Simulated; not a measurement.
# WO₂: a line through a two-coordinate scan

How does the energy of WO2 (P4_2/mnm, No. 136; 6 atoms in the cell) vary with shift of O3 along [1 1 0], at c/a of the conventional cell at fixed volume = 0.523?

Method: DFT PBE, scalar-relativistic, plane waves, PAW.

40 further runs of the same task are left out: 40 set aside as unsound or not needed.

### Step 1. The system as given

It takes space group P4_2/mnm (No. 136, tetragonal). Conventional cell: a = 4.998 Å, b = 4.998 Å, c = 2.700 Å, α = 90.00°, β = 90.00°, γ = 90.00°. W (site symmetry mmm) is surrounded by 6 O at 1.98 to 2.06 Å. O (site symmetry m2m) has 3 W at 1.98 to 2.06 Å as nearest neighbours.

As a file:

```
W O
1.0
     4.99763    0.00000    0.00000
     0.00000    4.99763    0.00000
     0.00000    0.00000    2.69964
W O
2 4
Direct
  0.00000 0.00000 0.00000
  0.50000 0.50000 0.50000
  0.28043 0.28043 0.00000
  0.21957 0.78043 0.50000
  0.71957 0.71957 0.00000
  0.78043 0.21957 0.50000
```

This cell was relaxed beforehand with the same method: volume 11.24 Å³/atom, gap on the mesh none (metal).

### Step 2. The scan

Atoms count from 1 in the order of the input.

The energy is mapped over a free internal coordinate and the cell.

- shift of O3 along [1 1 0], its symmetry partners moved as symmetry demands (measured in the relaxed cell): 9 values from −0.238 to 0.238 Å
- c/a of the conventional cell at fixed volume: 9 values from 0.470 to 0.610

Nothing else is relaxed (all other coordinates fixed). Energies count from the relaxed crystal. Points are written as (first, second).

### Step 3. Grid point (−0.238 Å, 0.523)

The input, input.yaml:

```yaml
crystal:
  lattice:
    - [5.0530634549, 0.0, 0.0]
    - [0.0, 5.0530634549, 0.0]
    - [0.0, 0.0, 2.6407309615]
  atoms:
    - { symbol: W, position: [0.0, 0.0, 0.0] }
    - { symbol: W, position: [0.5, 0.5, 0.5] }
    - { symbol: O, position: [0.246760104, 0.246760104, 0.0] }
    - { symbol: O, position: [0.253239896, 0.746760104, 0.5] }
    - { symbol: O, position: [0.753239896, 0.753239896, 0.0] }
    - { symbol: O, position: [0.746760104, 0.253239896, 0.5] }
basis:
  ecutwfc: 520.0
kpoints:
  mp_grid: { grid: [8, 8, 14] }
hamiltonian:
  xc: pbe
  pseudopotentials: { kind: paw, paw: { folder: soft_1 } }
scf:
  occupations: { method: gaussian, width: 0.15 }
output:
  forces: true
  stress: true
  eigenvalues: true
```

On the command line:

```sh
$ dft run input.yaml --threads 4 --pin off --max-ram 8192MiB --backend cpu --events-out ev --progress --plain --runs-dir out
```

What it wrote, shortened:

```text
Warning: RAYON_NUM_THREADS=4 ignored (pool sized by the plan → 4); use --threads N
[...]
Pseudopotentials: kind: paw
Pseudopotential: W, paw, valence charge 14, recommended cutoff 420 eV (normal), <dir>
Pseudopotential: O, paw, valence charge 6, recommended cutoff 420 eV (normal), <dir>
Functional definition: PBE
[...]
Crystal: 6 atoms, lattice volume = 67.427 Å³
Basis set: ecut = 520 eV, 1813 PW (Γ), exchange–correlation on 80×80×40 points (8 copies of the dense FFT grid, shifted against one another)
Bands: 32, of which v1, the nominal top of the filled ones, is band 26 counted from 1 (25 counted from 0)
Symmetry: 16 space group operations
Space group: P42/mnm (ITA 136), of the structure as read, at distance tolerance 4.1e-5 Å
k-points: 120 of 896
[...]
SCF iter   1: F=—  HF=-23040.845209 eV  |F-HF|=—  |Δ(HF+E_count)|=         —  Δρ=9.93e-2  dr2=5.14e0  ethr=3.10e-3  ⟨swp⟩=5.4  Hψ=15944  notcnv=0
[...]
SCF iter   9: F=-23039.672213 eV  HF=-23039.672213 eV  |F-HF|=3.83e-9  |Δ(HF+E_count)|=   1.14e-7  Δρ=2.54e-6  dr2=2.40e-9  ethr=1.26e-10  ⟨swp⟩=2.3  Hψ=13177  notcnv=0
[...]
SCF converged after 9 iterations
Free energy (F): -23039.672213 eV
[...]
E sigma→0 (E₀):  -23039.664171 eV
Entropy (-TS):   -0.016085 eV (-2.681 meV/atom)
Fermi energy:    14.415798 eV
[...]
--- Forces (eV/Å), atoms counted from 1 ---
  atom   1  W      0.00000000    -0.00000000     0.00000000
  atom   2  W      0.00000000     0.00000000     0.00000000
  atom   3  O      5.28170036     5.28170036     0.00000000
  atom   4  O     -5.28170036     5.28170036     0.00000000
  atom   5  O     -5.28170036    -5.28170036     0.00000000
  atom   6  O      5.28170036    -5.28170036     0.00000000
[...]
--- Stress (GPa, compression-positive) ---
       33.103523       0.000000       0.000000
        0.000000      33.103523       0.000000
        0.000000       0.000000       9.434764
  P = ⅓ Tr σ = 25.2139 GPa (252.139 kbar)
--- Band table (eV; the first three rows and the last of 120) ---
[...]
```

Wall time 11 s (4 threads of Arm Neoverse N1, shared host); peak memory 0.54 GiB.

On the map this point reads 530 meV/atom.

### Step 4. The run at (−0.178 Å, 0.523)

The input, input.yaml:

```yaml
crystal:
  lattice:
    - [5.0530634549, 0.0, 0.0]
    - [0.0, 5.0530634549, 0.0]
    - [0.0, 0.0, 2.6407309615]
  atoms:
    - { symbol: W, position: [0.0, 0.0, 0.0] }
    - { symbol: W, position: [0.5, 0.5, 0.5] }
    - { symbol: O, position: [0.255178665, 0.255178665, 0.0] }
    - { symbol: O, position: [0.244821335, 0.755178665, 0.5] }
    - { symbol: O, position: [0.744821335, 0.744821335, 0.0] }
    - { symbol: O, position: [0.755178665, 0.244821335, 0.5] }
basis:
  ecutwfc: 520.0
kpoints:
  mp_grid: { grid: [8, 8, 14] }
hamiltonian:
  xc: pbe
  pseudopotentials: { kind: paw, paw: { folder: soft_1 } }
scf:
  occupations: { method: gaussian, width: 0.15 }
output:
  forces: true
  stress: true
  eigenvalues: true
```

On the command line:

```sh
$ dft run input.yaml --threads 4 --pin off --max-ram 8192MiB --backend cpu --events-out ev --progress --plain --runs-dir out
```

What it wrote, shortened:

```text
Warning: RAYON_NUM_THREADS=4 ignored (pool sized by the plan → 4); use --threads N
[...]
[... 4 set-up lines as earlier in the session ...]
[...]
Crystal: 6 atoms, lattice volume = 67.427 Å³
Basis set: ecut = 520 eV, 1813 PW (Γ), exchange–correlation on 80×80×40 points (8 copies of the dense FFT grid, shifted against one another)
Bands: 32, of which v1, the nominal top of the filled ones, is band 26 counted from 1 (25 counted from 0)
[... 2 set-up lines as earlier in the session ...]
k-points: 120 of 896
[...]
SCF iter   1: F=—  HF=-23042.120060 eV  |F-HF|=—  |Δ(HF+E_count)|=         —  Δρ=9.38e-2  dr2=4.75e0  ethr=3.10e-3  ⟨swp⟩=5.4  Hψ=16141  notcnv=0
[...]
SCF iter   8: F=-23041.154844 eV  HF=-23041.154844 eV  |F-HF|=1.56e-8  |Δ(HF+E_count)|=   1.12e-6  Δρ=6.11e-6  dr2=1.64e-8  ethr=1.92e-10  ⟨swp⟩=9.7  Hψ=17388  notcnv=0
[...]
SCF converged after 8 iterations
Free energy (F): -23041.154844 eV
[...]
E sigma→0 (E₀):  -23041.145119 eV
Entropy (-TS):   -0.019450 eV (-3.242 meV/atom)
Fermi energy:    14.094007 eV
[...]
--- Forces (eV/Å), atoms counted from 1 ---
  atom   1  W      0.00000000    -0.00000000     0.00000000
  atom   2  W      0.00000000     0.00000000     0.00000000
  atom   3  O      3.53140149     3.53140149     0.00000000
  atom   4  O     -3.53140149     3.53140149     0.00000000
  atom   5  O     -3.53140149    -3.53140149     0.00000000
  atom   6  O      3.53140149    -3.53140149     0.00000000
[...]
--- Stress (GPa, compression-positive) ---
       14.571837       0.000000       0.000000
        0.000000      14.571837       0.000000
        0.000000       0.000000       5.610824
  P = ⅓ Tr σ = 11.5848 GPa (115.848 kbar)
--- Band table (eV; the first three rows and the last of 120) ---
[...]
```

Wall time 9.2 s (4 threads of Arm Neoverse N1, shared host); peak memory 0.54 GiB.

That is 283 meV/atom from the zero.

### Step 5. Point (−0.119 Å, 0.523)

The input, input.yaml:

```yaml
crystal:
  lattice:
    - [5.0530634549, 0.0, 0.0]
    - [0.0, 5.0530634549, 0.0]
    - [0.0, 0.0, 2.6407309615]
  atoms:
    - { symbol: W, position: [0.0, 0.0, 0.0] }
    - { symbol: W, position: [0.5, 0.5, 0.5] }
    - { symbol: O, position: [0.2635972259, 0.2635972259, 0.0] }
    - { symbol: O, position: [0.2364027741, 0.7635972259, 0.5] }
    - { symbol: O, position: [0.7364027741, 0.7364027741, 0.0] }
    - { symbol: O, position: [0.7635972259, 0.2364027741, 0.5] }
basis:
  ecutwfc: 520.0
kpoints:
  mp_grid: { grid: [8, 8, 14] }
hamiltonian:
  xc: pbe
  pseudopotentials: { kind: paw, paw: { folder: soft_1 } }
scf:
  occupations: { method: gaussian, width: 0.15 }
output:
  forces: true
  stress: true
  eigenvalues: true
```

On the command line:

```sh
$ dft run input.yaml --threads 4 --pin off --max-ram 8192MiB --backend cpu --events-out ev --progress --plain --runs-dir out
```

What it wrote, shortened:

```text
[...]
SCF converged after 8 iterations
Free energy (F): -23042.118428 eV
[...]
E sigma→0 (E₀):  -23042.110310 eV
Entropy (-TS):   -0.016237 eV (-2.706 meV/atom)
Fermi energy:    13.889371 eV
[...]
--- Forces (eV/Å), atoms counted from 1 ---
  atom   1  W      0.00000000    -0.00000000     0.00000000
  atom   2  W      0.00000000     0.00000000     0.00000000
  atom   3  O      2.16906560     2.16906560     0.00000000
  atom   4  O     -2.16906560     2.16906560     0.00000000
  atom   5  O     -2.16906560    -2.16906560     0.00000000
  atom   6  O      2.16906560    -2.16906560     0.00000000
[...]
--- Stress (GPa, compression-positive) ---
        2.657486       0.000000       0.000000
        0.000000       2.657486       0.000000
        0.000000       0.000000       3.834123
  P = ⅓ Tr σ = 3.0497 GPa (30.497 kbar)
--- Band table (eV; the first three rows and the last of 120) ---
[...]
```

Wall time 9.1 s (4 threads of Arm Neoverse N1, shared host); peak memory 0.54 GiB.

That is 123 meV/atom from the zero.

### Step 6. Grid point (−0.059 Å, 0.523)

The input, input.yaml:

```yaml
crystal:
  lattice:
    - [5.0530634549, 0.0, 0.0]
    - [0.0, 5.0530634549, 0.0]
    - [0.0, 0.0, 2.6407309615]
  atoms:
    - { symbol: W, position: [0.0, 0.0, 0.0] }
    - { symbol: W, position: [0.5, 0.5, 0.5] }
    - { symbol: O, position: [0.2720157869, 0.2720157869, 0.0] }
    - { symbol: O, position: [0.2279842131, 0.7720157869, 0.5] }
    - { symbol: O, position: [0.7279842131, 0.7279842131, 0.0] }
    - { symbol: O, position: [0.7720157869, 0.2279842131, 0.5] }
basis:
  ecutwfc: 520.0
kpoints:
  mp_grid: { grid: [8, 8, 14] }
hamiltonian:
  xc: pbe
  pseudopotentials: { kind: paw, paw: { folder: soft_1 } }
scf:
  occupations: { method: gaussian, width: 0.15 }
output:
  forces: true
  stress: true
  eigenvalues: true
```

On the command line:

```sh
$ dft run input.yaml --threads 4 --pin off --max-ram 8192MiB --backend cpu --events-out ev --progress --plain --runs-dir out
```

What it wrote, shortened:

```text
[...]
SCF converged after 8 iterations
Free energy (F): -23042.650275 eV
[...]
E sigma→0 (E₀):  -23042.642975 eV
Entropy (-TS):   -0.014600 eV (-2.433 meV/atom)
Fermi energy:    13.811201 eV
[...]
--- Forces (eV/Å), atoms counted from 1 ---
  atom   1  W      0.00000000    -0.00000000     0.00000000
  atom   2  W      0.00000000     0.00000000     0.00000000
  atom   3  O      0.97432987     0.97432987     0.00000000
  atom   4  O     -0.97432987     0.97432987     0.00000000
  atom   5  O     -0.97432987    -0.97432987     0.00000000
  atom   6  O      0.97432987    -0.97432987     0.00000000
[...]
--- Stress (GPa, compression-positive) ---
       -3.636387       0.000000       0.000000
        0.000000      -3.636387       0.000000
        0.000000       0.000000       5.209158
  P = ⅓ Tr σ = -0.6879 GPa (-6.879 kbar)
--- Band table (eV; the first three rows and the last of 120) ---
[...]
```

Wall time 9.2 s (4 threads of Arm Neoverse N1, shared host); peak memory 0.54 GiB.

On the map this point reads 34 meV/atom.

### Step 7. Changed: hubbard.sites [{species: W, l: d, u_eff: 5.0}], hubbard.double_counting fll, scf.algorithm density_mixing, accuracy high, ecutwfc left out

Edit input.yaml of step 6 so:

```diff
@@ -12,4 +12,2 @@
     - { symbol: O, position: [0.7720157869, 0.2279842131, 0.5] }
-basis:
-  ecutwfc: 520.0
 kpoints:
@@ -19,7 +17,10 @@
   pseudopotentials: { kind: paw, paw: { folder: soft_1 } }
+  hubbard: { sites: [{ species: W, l: d, u_eff: 5.0 }], double_counting: fll }
 scf:
   occupations: { method: gaussian, width: 0.15 }
+  algorithm: density_mixing
 output:
   forces: true
+  eigenvalues: true
   stress: true
-  eigenvalues: true
+accuracy: high
```

On the command line:

```sh
$ dft run input.yaml --threads 4 --pin off --max-ram 8192MiB --backend cpu --events-out ev --progress --plain --runs-dir out
```

What it wrote:

```text
Warning: RAYON_NUM_THREADS=4 ignored (pool sized by the plan → 4); use --threads N
W: projections on atomic orbitals take those of the free atom [Kr 4d10 4f14] 5s2 5p6 5d4 6s2, of charge +0.00 (hamiltonian.pseudopotentials.projection_atoms); the dataset's partial waves leave at most 6.5e-5 of an orbital's norm unspanned inside its sphere
O: projections on atomic orbitals take those of the free atom [He] 2s2 2p4, of charge +0.00 (hamiltonian.pseudopotentials.projection_atoms); the dataset's partial waves leave at most 1.9e-8 of an orbital's norm unspanned inside its sphere
Engine: dft, aarch64-unknown-linux-gnu
[... 4 set-up lines as earlier in the session ...]
  parameter kappa = 0.804
  parameter beta = 0.06672455060314922
  exchange = pbe_x(kappa = kappa, mu = beta*pi^2/3)
  correlation = pbe_c(beta = beta)
Crystal: 6 atoms, lattice volume = 67.427 Å³
Basis set: ecut = 420 eV, 1317 PW (Γ), exchange–correlation on 80×80×40 points (8 copies of the dense FFT grid, shifted against one another)
Bands: 32, of which v1, the nominal top of the filled ones, is band 26 counted from 1 (25 counted from 0)
[... 2 set-up lines as earlier in the session ...]
k-points: 120 of 896
Non-local potential: W, projectors of the file, l = 0: 3, l = 1: 2, l = 2: 2, l = 3: 1
Non-local potential: O, projectors of the file, l = 0: 2, l = 1: 2, l = 2: 1
PAW form: soft (Blöchl's): semilocal exchange-correlation on the pseudo side does not see the compensation charge
PAW one-centre angular grid: W, 590 points (default); XC on 64 Gauss nodes
PAW one-centre angular grid: O, 110 points (default); XC on 64 Gauss nodes
Initial density: superposition of atomic densities (chi_scale 0.1, normalization cell, long waves of neutral atoms under a Hubbard term (reshape's long-wave potential 0.00 eV rms, cloud 2.28 Å wide))
Initial wavefunctions: pseudopotential atomic-orbital guess
Functional: x = pbe(κ = 0.804, μ = 0.2195149727645171), c = pbe(β = 0.06672455060314922)
SCF iter   1: F=—  HF=-23031.598763 eV  |F-HF|=—  |Δ(HF+E_count)|=         —  Δρ=9.90e-2  dr2=5.91e0  ethr=3.10e-3  ⟨swp⟩=5.3  Hψ=16072  notcnv=0
preconditioner: auto → Kerker (q_TF=auto, 2.613 Å⁻¹)  [metal: Δε(μ)=0.007 eV  Ē_g=11.722 eV  σ=0.150 eV  W_gap=0.03  n_scr=14 (ndim 8)  ℏωp=27.1 eV  f_vac=0.000  D(μ)=1.38/eV (n_scr^D=8)]
SCF iter   2: F=—  HF=-23031.029081 eV  |F-HF|=—  |Δ(HF+E_count)|=   5.70e-1  Δρ=4.12e-2  dr2=6.46e-1  ethr=3.10e-3  ⟨swp⟩=2.2  Hψ=7512  notcnv=0  defer=159
SCF iter   3: F=—  HF=-23031.223702 eV  |F-HF|=—  |Δ(HF+E_count)|=   1.95e-1  Δρ=2.13e-2  dr2=2.33e-1  ethr=1.24e-3  ⟨swp⟩=1.6  Hψ=4883  notcnv=0  defer=158
SCF iter   4: F=—  HF=-23031.282909 eV  |F-HF|=—  |Δ(HF+E_count)|=   5.92e-2  Δρ=4.14e-3  dr2=1.76e-2  ethr=4.48e-4  ⟨swp⟩=2.4  Hψ=6567  notcnv=0  defer=158
SCF iter   5: F=—  HF=-23031.287218 eV  |F-HF|=—  |Δ(HF+E_count)|=   4.31e-3  Δρ=1.51e-3  dr2=3.22e-3  ethr=3.38e-5  ⟨swp⟩=2.5  Hψ=6009  notcnv=0  defer=160
SCF iter   6: F=—  HF=-23031.288381 eV  |F-HF|=—  |Δ(HF+E_count)|=   1.16e-3  Δρ=5.32e-4  dr2=2.03e-4  ethr=6.19e-6  ⟨swp⟩=2.1  Hψ=5471  notcnv=0  defer=160
SCF iter   7: F=—  HF=-23031.288624 eV  |F-HF|=—  |Δ(HF+E_count)|=   2.43e-4  Δρ=1.27e-4  dr2=1.10e-5  ethr=3.90e-7  ⟨swp⟩=2.0  Hψ=5641  notcnv=0  defer=160
SCF iter   8: F=—  HF=-23031.288634 eV  |F-HF|=—  |Δ(HF+E_count)|=   9.65e-6  Δρ=2.38e-5  dr2=2.50e-7  ethr=2.12e-8  ⟨swp⟩=2.0  Hψ=5814  notcnv=0  defer=160
iter 9 met the thresholds in force, and the SCF goes on for the forces or the stress (scf.convergence.dr2_threshold)
SCF iter   9: F=-23031.288634 eV  HF=-23031.288634 eV  |F-HF|=1.12e-8  |Δ(HF+E_count)|=   3.66e-7  Δρ=5.16e-6  dr2=1.06e-8  ethr=1.92e-10  ⟨swp⟩=9.8  Hψ=16778  notcnv=0
SCF iter  10: F=—  HF=-23031.288634 eV  |F-HF|=—  |Δ(HF+E_count)|=   1.27e-8  Δρ=1.15e-6  dr2=4.37e-10  ethr=2.04e-11  ⟨swp⟩=2.2  Hψ=5983  notcnv=0
SCF iter  11: F=-23031.288634 eV  HF=-23031.288634 eV  |F-HF|=2.18e-11  |Δ(HF+E_count)|=   1.06e-9  Δρ=2.69e-7  dr2=2.66e-11  ethr=1.00e-12  ⟨swp⟩=5.0  Hψ=14174  notcnv=0
SCF 1 converged in 11 iterations: F = -23031.288634 eV  dr2 = 2.66e-11
SCF converged after 11 iterations
Free energy (F): -23031.288634 eV
Harris-Foulkes:  -23031.288634 eV  (|F-HF|=2.18e-11)
Internal energy: -23031.278151 eV  (E = F + TS)
E sigma→0 (E₀):  -23031.283393 eV
Entropy (-TS):   -0.010484 eV (-1.747 meV/atom)
Fermi energy:    13.936404 eV
--- Per-component energies (eV) ---
  E_band       = -360.402258
  E_kinetic    = 1513.156661
  E_local      = -3032.949501  (includes V_loc(G=0)·N_el)
  E_nonlocal   = 159.968285
  E_hartree    = 1159.308639
  E_xc         = -818.042701
  E_vxc        = -823.291522  (∫ρ·V_xc dr)
  E_hubbard    = 10.862654  (on-site DFT+U / exact-exchange correction)
  E_vhub       = 1.278783  (the Hubbard potential's part of the band-sum identity)
  E_paw        = -17806.299356  (= ΣΔE_a)
  E_vpaw       = -497.185716  (= ΣTr[D̂ρ^β])
  E_aug_tail   = 0.003385  (compensation charges beyond the density's cutoff)
  E_ewald      = -4217.286216
  E_smearing   = -0.010484  (= −TS)
  E_closure    = 0.000000  (closes the sum)
  Σ components = -23031.288634   (vs F -23031.288634, Δ=0.00e0)
--- Forces (eV/Å), atoms counted from 1 ---
  atom   1  W      0.00000000    -0.00000000     0.00000000
  atom   2  W      0.00000000     0.00000000     0.00000000
  atom   3  O      0.63511426     0.63511426     0.00000000
  atom   4  O     -0.63511426     0.63511426     0.00000000
  atom   5  O     -0.63511426    -0.63511426     0.00000000
  atom   6  O      0.63511426    -0.63511426     0.00000000
  max |Σ_I F_I| component: 1.11e-16 eV/Å
--- Stress (GPa, compression-positive) ---
       -1.093981       0.000000       0.000000
        0.000000      -1.093981       0.000000
        0.000000       0.000000      10.757045
  P = ⅓ Tr σ = 2.8564 GPa (28.564 kbar)
--- Band table (eV; the first three rows and the last of 120) ---
  k-point 0: bands = ["-61.9356", "-61.9353", "-26.4354", "-26.4354", "-26.2276", "-26.2276", "-25.2543", "-25.2387", "-7.0576", "-5.9013", "-5.2212", "-5.2212", "4.3008", "5.0624", "6.2402", "8.3897", "8.3897", "9.3097", "9.3097", "9.5971", "9.8190", "10.4078", "10.4078", "10.6099", "11.2439", "11.4402", "14.1411", "15.5803", "15.5803", "17.5405", "17.7290", "17.9156"]
  k-point 1: bands = ["-61.9304", "-61.9302", "-26.4279", "-26.4279", "-26.2182", "-26.2182", "-25.3222", "-25.3071", "-6.9925", "-5.8614", "-5.2163", "-5.2163", "4.4584", "5.1794", "6.3116", "8.1568", "8.1568", "9.4005", "9.4005", "9.4312", "9.9086", "10.3476", "10.3476", "10.7255", "11.0611", "11.4217", "14.1615", "15.3940", "15.3940", "17.6591", "17.8764", "18.0058"]
  k-point 2: bands = ["-61.9162", "-61.9160", "-26.4069", "-26.4069", "-26.1921", "-26.1921", "-25.5087", "-25.4953", "-6.8075", "-5.7508", "-5.2058", "-5.2058", "4.8852", "5.4844", "6.5237", "7.6847", "7.6847", "8.8943", "9.4887", "9.4887", "9.7357", "10.1439", "10.1439", "11.1191", "11.2237", "11.3494", "14.2326", "15.0126", "15.0126", "17.7552", "17.9355", "18.7003"]
  k-point 119: bands = ["-61.8460", "-61.8460", "-26.5000", "-26.5000", "-26.2875", "-26.2875", "-26.0396", "-26.0396", "-5.2970", "-5.2970", "-5.2588", "-5.2588", "6.0606", "6.0606", "6.2418", "6.2418", "7.2181", "7.2181", "7.2713", "7.2713", "9.8014", "9.8014", "10.5803", "10.5803", "13.4843", "13.4843", "15.5511", "15.5511", "17.1915", "17.1915", "19.3041", "19.3041"]
Occupation matrices written to <dir>
```

It took 12 s on 4 threads of Arm Neoverse N1, shared host; peak memory 0.65 GiB.

| run | ending | energy change | pressure (GPa) | gap (eV) | force (eV/Å) | cycles | time |
| --- | --- | --- | --- | --- | --- | --- | --- |
| step 6 | converged | 0 | -0.7 | 0.00 | 1.38 | 8 | 9.2 s |
| variant | converged | +1.89 eV/atom (U changed: no physical gain or loss) | 2.9 | 0.00 | 0.90 | 11 | 12 s |

Changing the Hubbard U, solver, accuracy level and cutoff moves the energy by +1.89 eV/atom, and the pressure goes from -0.7 to 2.9 GPa and the largest force goes from 1.38 to 0.90 eV/Å. The U term adds an energy of its own, so the shift says nothing about which run is better.

[end of part 1 of 2]
